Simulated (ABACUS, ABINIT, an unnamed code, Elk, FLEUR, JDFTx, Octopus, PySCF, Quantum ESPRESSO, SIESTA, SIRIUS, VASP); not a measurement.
BAs: programs and potentials compared

```
CELL_PARAMETERS angstrom
0.00000 2.38850 2.38850
2.38850 0.00000 2.38850
2.38850 2.38850 0.00000
ATOMIC_POSITIONS crystal
As 0.75000 0.75000 0.75000
B 0.00000 0.00000 0.00000
```

Alike in all runs: functional PBE; k mesh 10 × 10 × 10; occupations fermi-dirac, width 0.05 eV; no spin polarisation; no spin-orbit coupling. Pressure is positive in compression and, in plane waves, holds the error of the finite cutoff.

```csv
program and potentials,plane-wave cutoff (eV),notes,band gap (eV),pressure (GPa)
"SIRIUS, all-electron FP-LAPW, apw+lo standard",-,-,1.19,-
"Octopus, pseudodojo_pbe (PseudoDojo 0.5, PBE)",-,9 valence electrons an atom on average,1.20,-
"JDFTx, PseudoDojo-SR-PBE-0.5-standard",1143,9 valence electrons an atom on average,1.20,2.74
"ABACUS, PseudoDojo NC SR 0.4.1 PBE standard, plane waves",1143,9 valence electrons an atom on average,1.20,2.71
"VASP, PBE PAW files As, B, 520 eV",520,4 valence electrons an atom on average,1.18,3.43
"PySCF, DZVP-MOLOPT-SR/GTH-PBE (potentials made for PBE)",-,atomic basis; 4 valence electrons an atom on average,1.23,-
"FLEUR, all-electron, FLAPW",-,-,1.19,-
"ABINIT, JTH PAW PBE v2.0",408,9 valence electrons an atom on average,1.18,2.80
"SIESTA, files PseudoDojo sr-pbe-0.4.1-standard, DZP (energy shift 0.003 Ry; two zetas on semicore shells)",-,atomic basis; 9 valence electrons an atom on average,1.34,4.74
"Elk, all-electron APW+lo, large basis",-,-,1.19,-
"unnamed code, all-electron LAPW, scalar-relativistic",-,-,1.19,2.73
"Quantum ESPRESSO, SSSP 1.3 efficiency PBE",748,4 valence electrons an atom on average,1.17,3.44
```

The band gap spans 1.17 (Quantum ESPRESSO, SSSP 1.3 efficiency PBE) to 1.34 eV (SIESTA, files PseudoDojo sr-pbe-0.4.1-standard, DZP (energy shift 0.003 Ry; two zetas on semicore shells)), with all-electron results at 1.19. The pressure spans 2.71 (ABACUS, PseudoDojo NC SR 0.4.1 PBE standard, plane waves) to 4.74 GPa (SIESTA, files PseudoDojo sr-pbe-0.4.1-standard, DZP (energy shift 0.003 Ry; two zetas on semicore shells)), with all-electron results at 2.73. The pressure on the cell as given of SIESTA, files PseudoDojo sr-pbe-0.4.1-standard, DZP (energy shift 0.003 Ry; two zetas on semicore shells) lies far from the others; the cause wasn't traced. Spin-orbit coupling, left out here, moves the band edges of heavy atoms. The gap is indirect and read on the mesh alone. Rows in atomic bases carry the error of their basis and grid, which can be large.

Differences between rows come from potentials, basis sets and numerical settings, since the functional is the same but for its coding. Runs on potential files found faulty are left out.

The gap is nearly insensitive to how the cores are treated: apart from SIESTA at 1.34 eV, all rows lie close to the all-electron 1.19 eV. This fits band edges built from B–As sp states, with the As 3d shell far below them. The pressure is more discriminating. The plane-wave runs with 9 valence electrons an atom stay near the all-electron 2.73 GPa, while the two with 4 give 3.43 and 3.44 GPa. The larger count places As 3d in the valence, so the missing response of a frozen 3d shell is one possible cause, beside other differences in how the potentials were built. SIESTA breaks this pattern, with the highest pressure despite treating that shell explicitly.

The positive pressures mean that PBE favours a larger cell than the one given, in line with its usual underbinding. Agreement on the gap shows numerical consistency, not accuracy against experiment: the measured gap is clearly larger, as expected when Kohn–Sham eigenvalues from a semilocal functional lack the derivative discontinuity.

How long it took:

|  | SIRIUS | Octopus | JDFTx | ABACUS | VASP | PySCF | FLEUR | ABINIT | SIESTA | Elk | unnamed code | Quantum ESPRESSO |
| --- | --- | --- | --- | --- | --- | --- | --- | --- | --- | --- | --- | --- |
| wall time | - | - | - | - | - | - | - | - | - | - | 7.2 s | - |
| run on | 1 thread | 1 thread | 1 thread | 4 cores (one MPI rank each) | 1 core | 4 threads | 1 thread | 1 thread | 1 thread | 4 threads | 1 thread | 1 thread |
| processor | Arm Neoverse V2 | Arm Neoverse V1 | Arm Neoverse V1 | Intel Xeon Platinum 8259CL (Skylake/Cascade Lake) | Intel Xeon 6975P-C (Granite Rapids) | Intel Xeon Platinum 8488C (Sapphire Rapids) | AMD EPYC 7B13 (Zen 3) | AMD EPYC 7R13 (Zen 3) | Intel Xeon Platinum 8488C (Sapphire Rapids) | Arm Neoverse V1 | Intel Xeon 6975P-C (Granite Rapids) | Intel Xeon 6975P-C (Granite Rapids) |
| launch command | `OMP_NUM_THREADS=1 sirius.scf --input=sirius_start.json --output=start.json; OMP_NUM_THREADS=1 sirius.scf --input=sirius.json --output=output.json --task=1` | `OMP_NUM_THREADS=1 octopus > out.log` | `jdftx -c 1 -i BAs.in -o BAs.out` | `OMP_NUM_THREADS=1 mpirun -np 4 abacus > log` | `mpirun -np 1 vasp_std > vasp.out` | `OMP_NUM_THREADS=4 python -u run.py > log` | `inpgen -f crystal.txt -profile fastHighL; fleur` | `abinit run.abi > log 2>&1` | `siesta < BAs.fdf > BAs.out 2>&1` | `OMP_NUM_THREADS=4 elk` | `dft run input.yaml --threads 1 --pin off --max-ram 2560MiB --backend cpu --events-out ev --progress --plain --runs-dir out` | several commands |

Each run was timed once on a host shared with other jobs, which can slow it. A time includes anything else that the run computed. The unnamed code was a development build. The version of Quantum ESPRESSO was 7.5.
